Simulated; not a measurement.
# HgBr: response to strain, part 2 of 2

HgBr is deformed so: equal xx and yy strain of +2 %. What stress and forces result, by LAPW, PAW and all-electron datasets made for the crystal?

DFT PBEsol; a database cell (COD). «Crystal datasets» are all-electron PAW datasets made for this crystal. Earlier steps stand in the parts before.

### 5 All-electron PAW on datasets made for the crystal

File input.yaml:

```yaml
crystal:
  lattice:
    - [-2.3766, 2.3766, 5.56]
    - [2.3766, -2.3766, 5.56]
    - [2.3766, 2.3766, -5.56]
  atoms:
    - { symbol: Hg, position: [0.108, 0.108, 0.0] }
    - { symbol: Hg, position: [0.892, 0.892, 0.0] }
    - { symbol: Br, position: [0.358, 0.358, 0.0] }
    - { symbol: Br, position: [0.642, 0.642, 0.0] }
kpoints:
  mp_grid: { grid: [7, 7, 7] }
scf:
  occupations: { method: fermi_dirac, width: 0.02 }
hamiltonian:
  xc: pbesol
  pseudopotentials: { kind: all_electron, datasets: crystal }
output:
  forces: true
  stress: true
  eigenvalues: true
  efg: { contact_densities: true }
```

Run with:

```console
$ dft run input.yaml --threads 1 --pin off --max-ram 4096MiB --backend cpu --events-out ev --progress --plain --runs-dir out
```

The log of the run:

```text
hamiltonian.pseudopotentials.datasets: crystal makes datasets for this crystal and solves the spheres of its atoms anew in each pass: cutoff 340.0 eV, the density's 1360.0 eV; for an error of 0.50 meV an atom under PBE, 2.0 meV for the cell; an energy difference from a run of another recipe may be off by several times the error for the cell, under r2SCAN by more, where some 0.1 meV an atom stays at smaller errors; Br in spheres of 1.376 Å, 7 of its electrons in bands; Hg in spheres of 1.196 Å, 12 of its electrons in bands, 8 on its site; only band paths and densities of states list, in semicore columns, the levels of the semicore shells that are solved separately: 5s of Hg, 5p of Hg
Hg: output.efg is read without spin–orbit coupling, which moves field gradients at and beside such atoms by some per cent and up to a factor of two; PAW files take it under magnetization.noncollinear and magnetization.spin_orbit
Engine: dft
Pseudopotentials: kind: all_electron
Pseudopotential: Hg, paw, valence charge 20, recommended cutoff 340 eV (normal), Koelling and Harmon's equation, gaussian nucleus
Pseudopotential: Br, paw, valence charge 7, recommended cutoff 340 eV (normal), Koelling and Harmon's equation, gaussian nucleus
Functional definition: PBEsol
  exchange = pbesol_x
  correlation = pbesol_c
Crystal: 4 atoms, lattice volume = 125.617 Å³
Basis set: ecut = 340 eV, 1769 PW (Γ), exchange–correlation on 80×80×80 points (8 copies of the dense FFT grid, shifted against one another)
Bands: 23, of which v1, the nominal top of the filled ones, is band 19 counted from 1 (18 counted from 0)
Symmetry: 16 space group operations
Space group: I4/mmm (ITA 139), of the structure as read, at distance tolerance 5.0e-5 Å
k-points: 40 of 343
Non-local potential: Hg, projectors of the file, l = 0: 1, l = 1: 1, l = 2: 2
Non-local potential: Br, projectors of the file, l = 0: 2, l = 1: 1
PAW form: soft (Blöchl's): semilocal exchange-correlation on the pseudo side does not see the compensation charge
PAW one-centre angular grid: Hg, 590 points (default); XC on its mesh's 1767 points in the sphere
PAW one-centre angular grid: Br, 110 points (default); XC on its mesh's 1905 points in the sphere
Initial density: superposition of atomic densities (neutral atoms: chi_scale 0, normalization atom)
Initial wavefunctions: pseudopotential atomic-orbital guess
Functional: x = pbesol(κ = 0.804, μ = 0.12345679012345678), c = pbesol(β = 0.046)
iter 1 solved again at ethr=6.44e-3 eV; its pass at ethr=1.00e-1 eV (dr2=2.45e0 eV) is discarded
SCF iter   1: F=—  HF=-1209127.704259 eV  |F-HF|=—  |Δ(HF+E_count)|=         —  Δρ=2.88e-2  dr2=2.45e0  ethr=6.44e-3  ⟨swp⟩=3.6  Hψ=4811  notcnv=0
preconditioner: auto → Resta (q_TF=auto, 2.235 Å⁻¹)  ε∞=5.9  [insulator: Δε(μ)=1.967 eV  Ē_g=9.239 eV  σ=0.020 eV  W_gap=1.00  n_scr=30 (ndim 8)  ℏωp=20.4 eV  f_vac=0.027  D(μ)=0.00/eV (n_scr^D=0)  ε∞_Penn≈5.9]
SCF iter   2: F=—  HF=-1209127.017218 eV  |F-HF|=—  |Δ(HF+E_count)|=   6.87e-1  Δρ=1.38e-2  dr2=4.54e-1  ethr=6.44e-3  ⟨swp⟩=3.0  Hψ=1953  notcnv=0
iter 3 solved again at ethr=8.85e-5 eV; its pass at ethr=1.19e-3 eV (dr2=3.36e-2 eV) is discarded
SCF iter   3: F=—  HF=-1209126.887892 eV  |F-HF|=—  |Δ(HF+E_count)|=   1.29e-1  Δρ=5.24e-3  dr2=3.35e-2  ethr=8.85e-5  ⟨swp⟩=2.1  Hψ=4385  notcnv=0  defer=1
SCF iter   4: F=—  HF=-1209126.883388 eV  |F-HF|=—  |Δ(HF+E_count)|=   4.50e-3  Δρ=1.20e-3  dr2=2.61e-3  ethr=8.83e-5  ⟨swp⟩=3.1  Hψ=1926  notcnv=0  defer=1
SCF iter   5: F=—  HF=-1209126.886455 eV  |F-HF|=—  |Δ(HF+E_count)|=   3.07e-3  Δρ=3.42e-4  dr2=2.38e-4  ethr=6.87e-6  ⟨swp⟩=2.8  Hψ=2165  notcnv=0  defer=4
SCF iter   6: F=—  HF=-1209126.886530 eV  |F-HF|=—  |Δ(HF+E_count)|=   7.51e-5  Δρ=1.39e-4  dr2=3.67e-5  ethr=6.26e-7  ⟨swp⟩=3.0  Hψ=1955  notcnv=0
SCF iter   7: F=—  HF=-1209126.886560 eV  |F-HF|=—  |Δ(HF+E_count)|=   3.02e-5  Δρ=4.06e-5  dr2=3.79e-6  ethr=9.65e-8  ⟨swp⟩=3.0  Hψ=1904  notcnv=0
SCF iter   8: F=—  HF=-1209126.886564 eV  |F-HF|=—  |Δ(HF+E_count)|=   4.13e-6  Δρ=1.69e-5  dr2=4.54e-7  ethr=9.98e-9  ⟨swp⟩=3.0  Hψ=2220  notcnv=0
SCF iter   9: F=-1209126.886565 eV  HF=-1209126.886565 eV  |F-HF|=9.64e-8  |Δ(HF+E_count)|=   4.48e-7  Δρ=6.66e-6  dr2=7.90e-8  ethr=1.19e-9  ⟨swp⟩=3.0  Hψ=1898  notcnv=0
SCF 1 converged in 9 iterations: F = -1209126.886562 eV  dr2 = 7.90e-8
  Residual-converged pass: ⟨swp⟩=3.1  Hψ=2315  notcnv=0  max |occ|·‖R‖ = 6.6e-6 eV (tolerance 6.7e-6 eV)  dr2=8.06e-8  dr2_onsite=1.89e-8  max |Δocc| = 2.4e-22
SCF converged after 9 iterations
Free energy (F): -1209126.886562 eV
Harris-Foulkes:  -1209126.886562 eV  (|F-HF|=9.64e-8)
Internal energy: -1209126.886562 eV  (E = F + TS)
E sigma→0 (E₀):  -1209126.886562 eV
Past the cutoff: the bands carry plane waves up to 1.75 times it, of which those up to 1.5 times it add -0.000262 eV an atom, each by itself; the spheres take 0.000480 eV an atom off the energy for waves past 1.75 times it
By the cutoff:   a pressure is off by up to 0.007 GPa (1.2 times the spheres' own share and the shells' term, over an atom's volume, and 0.004 GPa: a bound that held against runs at twice the plane waves)
Past the cutoffs: a stress includes 0.0013 GPa for waves and charges beyond them, in addition to the slope of what the spheres take
In the spheres:  the bands' charges fall short by 7.4e-7 e at most (sound up to 1e-3), those of shells solved beside the bands by 9.0e-7 e (sound up to 5e-4)
Fermi energy:    8.202284 eV
--- Per-component energies (eV) ---
  The terms above E_closure are by the made datasets' own strengths, without shells solved beside the bands.
--- Forces (eV/Å), atoms counted from 1 ---
  atom   1  Hg     0.00000000     0.00000000     3.46219016
  atom   2  Hg     0.00000000    -0.00000000    -3.46219016
  atom   3  Br     0.00000000     0.00000000    -1.14335098
  atom   4  Br     0.00000000     0.00000000     1.14335098
  max |Σ_I F_I| component: 8.88e-16 eV/Å
--- Stress (GPa, compression-positive) ---
       -1.745546      -0.000000      -0.000000
       -0.000000      -1.745546      -0.000000
        0.000000       0.000000       2.132965
  P = ⅓ Tr σ = -0.4527 GPa (-4.527 kbar)
  It holds what live shells' own plane waves past their cutoff add
--- PAW observables at the nuclei: V_zz in 10²¹ V/m², potentials from the cell's mean, atoms counted from 1 ---
  atom   1  Hg V_zz =   -35.978478   η = -0.0000   by run symmetry: allowed
            electrostatic potential = -16783.629365 V   contact ρ = 14102765.645765 e/Å³
  atom   2  Hg V_zz =   -35.978478   η = 0.0000   by run symmetry: allowed
            electrostatic potential = -16783.629365 V   contact ρ = 14102765.645765 e/Å³
  atom   3  Br V_zz =   +26.780702   η = 0.0000   by run symmetry: allowed
            electrostatic potential = -4906.615296 V   contact ρ = 292792.475881 e/Å³
  atom   4  Br V_zz =   +26.780702   η = 0.0000   by run symmetry: allowed
            electrostatic potential = -4906.615296 V   contact ρ = 292792.475881 e/Å³
--- Band table (eV; the first three rows and the last of 40) ---
  k-point 0: bands = ["-6.3559", "-5.7264", "-0.0153", "1.2402", "1.2402", "2.1087", "2.1331", "2.4018", "2.4694", "2.7451", "2.7451", "3.1091", "4.2358", "4.4828", "5.4858", "6.1718", "6.1718", "6.2273", "6.2273", "10.2731"]
  k-point 1: bands = ["-6.3185", "-5.7364", "-0.0142", "1.2166", "1.2358", "2.0926", "2.1251", "2.4125", "2.4223", "2.7345", "2.7900", "3.0634", "3.8904", "4.6179", "5.1717", "6.0664", "6.1520", "6.7742", "6.8129", "10.4280"]
  k-point 2: bands = ["-6.2398", "-5.7649", "-0.0123", "1.1750", "1.2264", "2.0723", "2.1687", "2.4076", "2.4477", "2.7035", "2.8636", "3.0049", "3.6803", "4.9113", "5.0800", "5.8297", "5.9539", "6.6390", "7.1562", "10.6197"]
  k-point 39: bands = ["-6.1237", "-5.9556", "-0.0223", "1.1821", "1.1925", "2.0832", "2.1360", "2.4174", "2.4416", "2.7951", "2.8960", "2.9020", "3.4830", "5.1964", "5.5375", "5.6438", "6.3463", "6.7625", "6.9087", "10.0334"]
```

Run time: 21 s. Hardware: 1 thread of Arm Neoverse V2, shared host; peak memory 0.71 GiB.

Result: pressure -0.45 GPa; gap on the k mesh 1.54 eV (an odd mesh misses the zone boundary); largest force 3.462 eV/Å; Vzz Hg1 -36.0 (η = 0.00), Br3 26.78 (η = 0.00) (10²¹ V/m²).

### 6 Stress and forces compared

Stress (GPa, compression positive):

| method | xx | yy | zz | yz | xz | xy |
| --- | --- | --- | --- | --- | --- | --- |
| LAPW | -1.74 | -1.74 | 2.12 | 0.00 | 0.00 | 0.00 |
| PAW | -1.74 | -1.74 | 2.10 | 0.00 | 0.00 | 0.00 |
| crystal datasets | -1.75 | -1.75 | 2.13 | 0.00 | 0.00 | 0.00 |

Forces (eV/Å):

| atom | LAPW x | LAPW y | LAPW z | PAW x | PAW y | PAW z | crystal datasets x | crystal datasets y | crystal datasets z |
| --- | --- | --- | --- | --- | --- | --- | --- | --- | --- |
| Hg1 | 0.000 | 0.000 | 3.460 | 0.000 | 0.000 | 3.454 | 0.000 | 0.000 | 3.462 |
| Hg2 | 0.000 | 0.000 | -3.460 | 0.000 | 0.000 | -3.454 | 0.000 | 0.000 | -3.462 |
| Br3 | 0.000 | 0.000 | -1.144 | 0.000 | 0.000 | -1.143 | 0.000 | 0.000 | -1.143 |
| Br4 | 0.000 | 0.000 | 1.144 | 0.000 | 0.000 | 1.143 | 0.000 | 0.000 | 1.143 |

| method | pressure (GPa) | gap on the k mesh (eV) | largest force (eV/Å) | Vzz Hg1 (10²¹ V/m²) | Vzz Br3 (10²¹ V/m²) | SCF cycles, all passes |
| --- | --- | --- | --- | --- | --- | --- |
| LAPW | -0.45 | 1.54 | 3.460 | – | – | 10 |
| PAW | -0.46 | 1.54 | 3.454 | -36.49 | 26.80 | 7 |
| crystal datasets | -0.45 | 1.54 | 3.462 | -35.98 | 26.78 | 9 |

### 7 What came out

This closing draws on all 2 parts.

| quantity | value |
| --- | --- |
| pressure | LAPW -0.45, PAW -0.46, crystal datasets -0.45 GPa |
| largest shear or deviatoric stress (LAPW) | 2.58 GPa |

The largest part of the stress beyond the pressure is 2.58 GPa in size, in the zz component; the atoms are carried along and not relaxed. No run of the undeformed cell stands beside it, so the pressure holds what the given cell had before the change. PAW: stress within 0.02 GPa of LAPW, forces within 5 meV/Å. Crystal datasets: stress within 0.01 GPa of LAPW, forces within 2 meV/Å. Spin-orbit coupling is left out, though the cell holds Hg; in elements this heavy it can shift bands and gaps by tenths of an eV.

The gaps are Kohn-Sham values of a semilocal functional, not quasiparticle or optical gaps. Such gaps usually fall short of the measured ones; spin-orbit coupling, left out here, narrows gaps with Hg, so the two errors partly cancel.
